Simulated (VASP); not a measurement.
The system is SiO2.

```
Si O
1.0
     5.06052    0.00000    0.00000
    -2.53026    4.38254    0.00000
     0.00000    0.00000    5.54135
Si O
3 6
Direct
  0.50000 0.00000 0.00000
  0.50000 0.50000 0.66667
  0.00000 0.50000 0.33333
  0.20861 0.79139 0.16667
  0.20861 0.41721 0.50000
  0.41721 0.20861 0.83333
  0.79139 0.20861 0.16667
  0.79139 0.58279 0.50000
  0.58279 0.79139 0.83333
```

The cell comes from a database or a generator and needn't be the stable form of this composition.

```yaml
Program: VASP 6.6.1
Task: relaxation of cell and atoms
Functional: PW91
Potentials_or_basis: VASP PAW PBE potentials, release 64 (Si, O)
Cutoff: 600 eV
k_mesh: 5 × 5 × 4
Occupations: fermi-dirac, width 0.05 eV
Spin: no spin polarisation
```

At the start: pressure 4.7 GPa; volume 13.66 Å³/atom.

Task: Where does the relaxation end?

Result: Over 8 steps the energy falls by 5.0 meV/atom and the volume is 14.00 Å³/atom (+2.5 %); space group P6_422 (No. 181, to 0.05 Å).

The path:
```
step  energy change (eV)  largest force (eV/Å)  pressure (GPa)  volume (Å³)
   1              0.0000                0.2105            4.65       122.90
   2              0.0361                0.3029           -5.59       130.08
   3             -0.0450                0.0181           -0.01       125.90
   4             -0.0450                0.0140            0.08       125.84
   5             -0.0450                0.0084            0.07       125.87
   6             -0.0451                0.0019            0.05       125.94
   7             -0.0451                0.0063           -0.09       126.04
   8             -0.0451                0.0011           -0.01       125.98
```

Final structure:
```cif
data_structure
_symmetry_space_group_name_H-M 'P 1'
_symmetry_Int_Tables_number 1
_cell_length_a 5.1028
_cell_length_b 5.1028
_cell_length_c 5.5866
_cell_angle_alpha 90.000
_cell_angle_beta 90.000
_cell_angle_gamma 120.000
_cell_volume 125.98
loop_
_atom_site_label
_atom_site_type_symbol
_atom_site_fract_x
_atom_site_fract_y
_atom_site_fract_z
_atom_site_occupancy
Si1 Si 0.50000 0.00000 0.00000 1
Si2 Si 0.50000 0.50000 0.66667 1
Si3 Si 0.00000 0.50000 0.33333 1
O1 O 0.20834 0.79166 0.16667 1
O2 O 0.20834 0.41669 0.50000 1
O3 O 0.41669 0.20834 0.83333 1
O4 O 0.79166 0.20834 0.16667 1
O5 O 0.79166 0.58331 0.50000 1
O6 O 0.58331 0.79166 0.83333 1
```

Caveat: the PAW data sets were made with another functional, which shifts forces and pressure a little.

Timing: the PW91 cell relaxation behind this (9 atoms in its input) took 3 min on one MPI rank of Intel Xeon Platinum 8488C (Sapphire Rapids). Launch command: `mpirun -np 1 vasp_std > vasp.out`. The host was shared with other jobs.
